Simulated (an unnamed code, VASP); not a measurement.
Given: the input of a run of VASP 6.6.1 on GaAs.

File INCAR:

```
SYSTEM = GaAs
PREC     = Accurate       ! precision mode
ENCUT    = 500            ! plane-wave cutoff, eV
EDIFF    = 1E-6           ! SCF threshold, eV
ISMEAR   = -1             ! smearing method
SIGMA    = 0.05           ! smearing width, eV
LREAL    = .False.        ! projectors in reciprocal space
LASPH    = .True.         ! aspherical terms in the spheres
NELM     = 60             ! most SCF steps
ALGO     = Normal         ! electronic algorithm
ISIF     = 2              ! what is computed and relaxed
LWAVE    = .False.        ! write WAVECAR
LCHARG   = .False.        ! write CHGCAR
GGA      = PE             ! functional
```

KPOINTS

```
regular mesh
0
Gamma
  8 8 8
  0 0 0
```

The input POSCAR:

```
GaAs
1.0
    0.0000000000      2.8268500000      2.8268500000
    2.8268500000      0.0000000000      2.8268500000
    2.8268500000      2.8268500000      0.0000000000
As Ga
1 1
Direct
    0.7500000000      0.7500000000      0.7500000000
    0.0000000000      0.0000000000      0.0000000000
```

The input KPOINTS_OPT:

```
path GXWKGLUWLK,UX
15
line-mode
reciprocal
 0.0000000000  0.0000000000  0.0000000000  G
 0.5000000000  0.0000000000  0.5000000000  X

 0.5000000000  0.0000000000  0.5000000000  X
 0.5000000000  0.2500000000  0.7500000000  W

 0.5000000000  0.2500000000  0.7500000000  W
 0.3750000000  0.3750000000  0.7500000000  K

 0.3750000000  0.3750000000  0.7500000000  K
 0.0000000000  0.0000000000  0.0000000000  G

 0.0000000000  0.0000000000  0.0000000000  G
 0.5000000000  0.5000000000  0.5000000000  L

 0.5000000000  0.5000000000  0.5000000000  L
 0.6250000000  0.2500000000  0.6250000000  U

 0.6250000000  0.2500000000  0.6250000000  U
 0.5000000000  0.2500000000  0.7500000000  W

 0.5000000000  0.2500000000  0.7500000000  W
 0.5000000000  0.5000000000  0.5000000000  L

 0.5000000000  0.5000000000  0.5000000000  L
 0.3750000000  0.3750000000  0.7500000000  K

 0.6250000000  0.2500000000  0.6250000000  U
 0.5000000000  0.0000000000  0.5000000000  X
```

Potentials or basis: VASP PAW PBE potentials, release 54 (As, Ga).

Run with:

```console
$ cat potpaw_PBE.54/As/POTCAR potpaw_PBE.54/Ga/POTCAR > POTCAR
$ mpirun -np 1 vasp_std > vasp.out
```

Q: Set up the same calculation for the unnamed code. Potentials there: unnamed-code PAW.

A: As run (the cutoff follows the program's own potentials):

The input input.yaml:

```yaml
crystal:
  lattice:
    - [0.0, 2.82685, 2.82685]
    - [2.82685, 0.0, 2.82685]
    - [2.82685, 2.82685, 0.0]
  atoms:
    - { symbol: As, position: [0.75, 0.75, 0.75] }
    - { symbol: Ga, position: [0.0, 0.0, 0.0] }
hamiltonian:
  xc: pbe
  pseudopotentials: { kind: paw }
kpoints:
  mp_grid: { grid: [8, 8, 8] }
  band_path:
    path:
      - [[0.0, 0.0, 0.0], [0.5, 0.0, 0.5], [0.5, 0.25, 0.75], [0.375, 0.375, 0.75], [0.0, 0.0, 0.0], [0.5, 0.5, 0.5], [0.625, 0.25, 0.625], [0.5, 0.25, 0.75], [0.5, 0.5, 0.5], [0.375, 0.375, 0.75]]
      - [[0.625, 0.25, 0.625], [0.5, 0.0, 0.5]]
    npoints: 14
scf:
  occupations: { method: fermi_dirac, width: 0.05 }
  n_extra_bands: 6
output:
  forces: true
  stress: true
  eigenvalues: true
  fatbands: false
```

Potentials or basis: unnamed-code PAW.

The run is started by

```bash
$ dft run input.yaml --threads 2 --pin off --max-ram 5632MiB --backend cpu --events-out ev --progress --plain --runs-dir out
```

Both were run:

|  | VASP | unnamed code | unnamed code less VASP |
| --- | --- | --- | --- |
| gap on the k mesh at the Fermi level (eV) | 0.58 | 0.52 | -0.065 |
| least direct gap on the mesh (eV) | 0.58 | 0.52 | -0.065 |
| gap along the band path (eV) | 0.58 | 0.52 | -0.065 |
| pressure (GPa) | 4.0 | 3.3 | -0.76 |

The two sets of potentials don't hold the same shells in valence.

Run times:

|  | VASP | unnamed code |
| --- | --- | --- |
| wall time | not given | 12 s |
| run on | 1 core | 2 threads |
| processor | Intel Xeon 6975P-C (Granite Rapids) | Intel Xeon at 2.5 GHz (Skylake/Cascade Lake) |
| launch command | `mpirun -np 1 vasp_std > vasp.out` | `dft run input.yaml --threads 2 --pin off --max-ram 5632MiB --backend cpu --events-out ev --progress --plain --runs-dir out` |

Each time is that of a single run on a host shared with other jobs, which can slow it. A time includes anything else that the run computed. The unnamed code was a development build. These times show the scale of the cost.
